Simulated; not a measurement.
A (011) slab of HfSi (Pnma (No. 62)), 14 planes, outer planes Hf (top) and Hf (bottom), with 28 atoms (Hf16Si12) in a surface cell of A = 44.239 Å², as cut from the bulk:

```xyz
28
Lattice="6.4462 0.0000 0.0000 0.0000 6.8628 0.0000 0.0000 0.0000 24.9381" Properties=species:S:1:pos:R:3 pbc="T T T"
Hf    6.4276    1.2052    7.5000
Hf    3.2045    2.2262    7.5000
Hf    1.0307    4.6366    8.2581
Hf    4.2538    5.6576    8.2581
Si    2.1539    0.2942    9.0696
Si    5.3769    3.1373    9.0696
Si    3.0936    3.7256    9.7485
Si    6.3166    6.5687    9.7485
Hf    4.2167    1.2052   10.5600
Hf    0.9936    2.2262   10.5600
Hf    5.2660    4.6366   11.3181
Hf    2.0429    5.6576   11.3181
Si    6.3891    0.2942   12.1296
Si    3.1660    3.1373   12.1296
Si    0.8827    3.7256   12.8086
Si    4.1057    6.5687   12.8086
Hf    2.0058    1.2052   13.6200
Hf    5.2289    2.2262   13.6200
Hf    3.0550    4.6366   14.3781
Hf    6.2781    5.6576   14.3781
Si    4.1782    0.2942   15.1896
Si    0.9551    3.1373   15.1896
Si    5.1179    3.7256   15.8686
Si    1.8948    6.5687   15.8686
Hf    6.2411    1.2052   16.6801
Hf    3.0180    2.2262   16.6801
Hf    0.8441    4.6366   17.4381
Hf    4.0672    5.6576   17.4381
```

Level of theory: DFT r2SCAN, scalar-relativistic, plane waves, PAW. Cutoff 500 eV; k points 6×5×1 on the computed 28-atom cell (Γ-centred); Gaussian smearing, width 0.10 eV; no spin polarisation. The cell repeats along c with a dipole correction in the vacuum.

The relaxed slab holds 12 formula units of HfSi and 4 further Hf. Against those formula units in the bulk and the further Hf in its standard state it lies 11.288 eV higher. The formation energy of HfSi from the standard states is -1.717 eV a formula unit (uncorrected, no zero-point or thermal terms).

(1) Over what range can the chemical potential of Hf vary, and what is the surface energy at both ends?

(2) How does its energy depend on growth conditions?

Results:

(1) In contact with the bulk, μ(Hf) + μ(Si) is fixed. With Δμ counted from the standard states, Δμ(Hf) ≤ 0 keeps elemental Hf from forming, and Δμ(Si) ≤ 0 requires Δμ(Hf) ≥ ΔH = -1.717 eV. Other compounds of Hf and Si can narrow this range. Then γ, the mean of both faces, = [11.288 eV − 4.00·Δμ(Hf)]/(2A). At the Hf-rich end (Δμ = 0): 11.288/(2 × 44.239) × 16.02 = 2.04 J/m². At the Hf-poor end: (11.288 + 6.868)/(2 × 44.239) × 16.02 = 3.29 J/m².

(2) It carries an excess of Hf, so its energy falls by 0.72 J/m² for each eV that μ(Hf) rises: Hf-rich conditions lower it; whether it appears depends on the other terminations.

The surface energy rises from 2.04 J/m² at the Hf-rich end to 3.29 J/m² at the Hf-poor end. This slope is pure stoichiometry: each face carries two surplus Hf atoms per cell, and inversion makes the two faces of the cut slab equivalent, so the mean should describe either one.

The cost itself has a structural origin. The zigzag Si chains of HfSi run through the (011) layers rather than along them, so the cut severs covalent Si–Si bonds and leaves the chain ends beneath an Hf double layer. The outer Hf atoms also lose Si neighbours and with them part of the Hf d–Si p bonding. Metallic Hf–Hf bonding within the double layer and Hf bonding to the chain ends probably offset some of this loss.

Since Hf-richer silicides and HfSi₂ are known phases, neither end value should be reached in equilibrium with HfSi, and the real variation is smaller than the one given. The totals do not separate the cost of the broken Si–Si bonds from that of the lost Hf–Si contacts.

Cost: 6 of the runs behind this (inputs of 2 to 28 atoms) took 3 s to 12 min of wall time each (median 87 s), on 1 to 4 threads of AMD EPYC 9R45 (Zen 5) or Intel Xeon Platinum 8259CL (Skylake/Cascade Lake), where recorded. For example: r2SCAN single point (2 runs, 8 to 28 atoms), 13 s to 2.2 min each on 4 threads; r2SCAN cell relaxation (8 atoms), 5.9 min on 2 threads; r2SCAN relaxation (28 atoms), 12 min on 4 threads. Launch command of the longest: `dft run input.yaml --threads 4 --pin off --max-ram 10240MiB --backend cpu --events-out ev --progress --plain --runs-dir out`. This isn't a like-for-like benchmark. Some hosts were shared, and the program was a development build.
